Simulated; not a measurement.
A 6-atom cell of PbI2 started from a crystallographic database, relaxed with r2SCAN+rVV10. It is hexagonal, P6_3mc (No. 186); conventional cell a = 4.561 Å, c = 14.130 Å, 42.43 Å³ an atom. Pb is surrounded by 6 I at 3.24 Å; I is surrounded by 3 Pb at 3.24 Å.

```cif
data_structure
_symmetry_space_group_name_H-M 'P 1'
_symmetry_Int_Tables_number 1
_cell_length_a 4.5614
_cell_length_b 4.5614
_cell_length_c 14.1297
_cell_angle_alpha 90.000
_cell_angle_beta 90.000
_cell_angle_gamma 120.000
_cell_volume 254.61
loop_
_atom_site_label
_atom_site_type_symbol
_atom_site_fract_x
_atom_site_fract_y
_atom_site_fract_z
_atom_site_occupancy
Pb1 Pb 0.33333 0.66667 0.00002 1
Pb2 Pb 0.66667 0.33333 0.50002 1
I1 I 0.33333 0.66667 0.36686 1
I2 I 0.66667 0.33333 0.86686 1
I3 I 0.00000 0.00000 0.63312 1
I4 I 0.00000 0.00000 0.13312 1
```

The questions ask for values computed with a plane-wave code on this geometry. The values are computed, non-magnetic, and not measurements.

Given (6×6×2 mesh): The PBE gap is direct at Γ: 2.24 eV.

(1) What does PBE+SOC give for the gap (6×6×2 mesh)?

(2) Estimate the gap with Hartree-Fock on 6×6×2.

(3) Order these levels by the gap that they give, smallest first.
A. DDH-PBE0
B. HSE06
C. PBE
D. PBE0
E. Hartree-Fock
F. r2SCAN
G. LDA

(4) What are ε∞ and the Born charges with PBE?

## Answers

(1) The PBE+SOC gap is direct at Γ: 1.44 eV. The gap differs by -0.80 eV from PBE's.

(2) With Hartree-Fock the gap is 8.09 eV and direct, at Γ. The gap differs by +5.85 eV from PBE's.

(3) G (2.06 eV), C (2.24 eV), F (2.64 eV), B (2.94 eV), A (3.12 eV), D (3.58 eV), E (8.09 eV).

(4) ε∞: 6.55 along x and y, 4.95 along z. Born charges, averaged over directions: Pb +3.28, I -1.65 to -1.63 e.

Only the levels marked +SOC include spin-orbit coupling.

Run times: 11 timed runs behind this (inputs of 6 atoms) took 7.5 s to 2.6 min of wall time each (median 1.7 min), on 2 threads of AMD EPYC 7R13 (Zen 3), plus one NVIDIA H100 GPU for 5 of the runs. For example: LDA single point, 7.5 s on 2 threads; PBE band structure, 23 s on 2 threads; r2SCAN+rVV10 relaxation, 1.7 min on 2 threads; PBE0 single point, 2 min on one NVIDIA H100 GPU, with 2 threads. Each time covers all that its run computed. The hosts were shared with other jobs. The program was a development build.
